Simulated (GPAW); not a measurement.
Runs of GPAW 26.7.0 on Ti2Sn. It takes space group P6_3/mmc (No. 194, hexagonal). The conventional cell has a = 4.653 Å, b = 4.653 Å, c = 5.700 Å, α = 90.00°, β = 90.00°, γ = 120.00°. Around Sn (site symmetry -6m2) lie 11 Ti at 2.69 to 3.04 Å. Ti (site symmetry -3m) has 8 Ti at 2.85 to 3.04 Å and 6 Sn at 3.04 Å as nearest neighbours. Around Ti (site symmetry -6m2) lie 5 Sn at 2.69 to 2.85 Å and 6 Ti at 3.04 Å. 

| task | level | potentials or basis | k mesh | band path | band points | ranks | mesh quality | pressure (GPa) | V0 of scaled cells (Å³/atom) | B0 (GPa) |
| --- | --- | --- | --- | --- | --- | --- | --- | --- | --- | --- |
| band structure | r2SCAN | GPAW PAW data sets (gpaw-data 1.2.1), pw | 5 × 5 × 3 | GMKGALHA,LM,KH | 80 | - | coarse | 2.6 | - | - |
| single point | PBEsol | PAW data sets generated in the run's folder for this functional, pw | 7 × 7 × 5 | - | - | - | not flagged | (a) | - | - |
| equation of state | PBEsol | PAW data sets generated in the run's folder for this functional, pw | 7 × 7 × 5 | - | - | 4 | not flagged | - | 17.77 | 125 |
| equation of state | LDA | the program's PAW data sets (release 1.2.1) made for this functional, pw | 5 × 5 × 3 | - | - | - | coarse | - | 17.23 | (c) |
| band structure | PBEsol | PAW data sets generated in the run's folder for this functional, pw | 5 × 5 × 3 | GMKGALHA,LM,KH | 80 | - | coarse | (b) | - | - |
| band structure | LDA | the program's PAW data sets (release 1.2.1) made for this functional, pw | 5 × 5 × 3 | GMKGALHA,LM,KH | 80 | - | coarse | -4.7 | - | - |

Alike in all rows: no spin polarisation; cell as given; cutoff (eV) 600; smearing fermi-dirac 0.05 eV.

Q: Estimate the missing entries.

A: (a) -0.9; (b) -0.8; (c) 134.

Caveats: some runs use coarse meshes; the cell was scaled at fixed shape and fractional positions, which overstates the stiffness of a crystal with free parameters, most of all of layers and chains (some runs); the PAW data sets were made with another functional, which shifts forces and pressure a little (some runs).

Not every run made on this cell is shown here.

Wall times with 6 atoms in the input: PBEsol single point, 3.3 min on one thread; LDA band structure, 5.9 min on one thread; PBEsol band structure, 6 min on one thread; LDA equation of state, 7.3 min on one thread; PBEsol equation of state, 11 min on 4 MPI ranks; r2SCAN band structure, 16 min on one thread. They ran on Arm Neoverse N1 or Arm Neoverse V2. The times give a sense of scale, and aren't a controlled comparison. The hosts were shared with other jobs, which can slow a run.
